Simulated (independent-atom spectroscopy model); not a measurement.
# Microprobe k-ratios of Be₂B

Material: Be₂B, density 1.88 g/cm³ (from a cell in the Crystallography Open Database). Simulated microprobe data: single-scattering Monte Carlo (8000 tracks, Dirac elastic cross sections, Joy-Luo stopping), k-ratios against notional pure-element standards, absorption on the way out, no fluorescence or Coster-Kronig feeding. H to Be give no line. Absorption of lines under 1 keV comes from tables that are poor there, so their k-ratios are uncertain by tens of per cent; lines near an edge of the matrix are ill-defined too.

Input settings:

```yaml
task: "epma"
elements: ["Be", "B"]
counts: [2, 1]
density: 1.88   # g/cm^3
beam_energy: 15.0   # keV
take_off_angle: 40   # deg
```

Beam 15 keV at normal incidence, take-off angle 40°.

```tsv
line	mass share (%)	k-ratio	k / mass fraction	escaping fraction	mean depth (nm)
B Kα	37.5	0.0269	0.07	0.02	1400
```

Run: 0.48 s of CPU time on 1 thread of Intel(R) Xeon(R) Processor @ 2.60GHz (shared host), peak memory 0.87 GiB. The time includes the standards where they had not yet been cached.
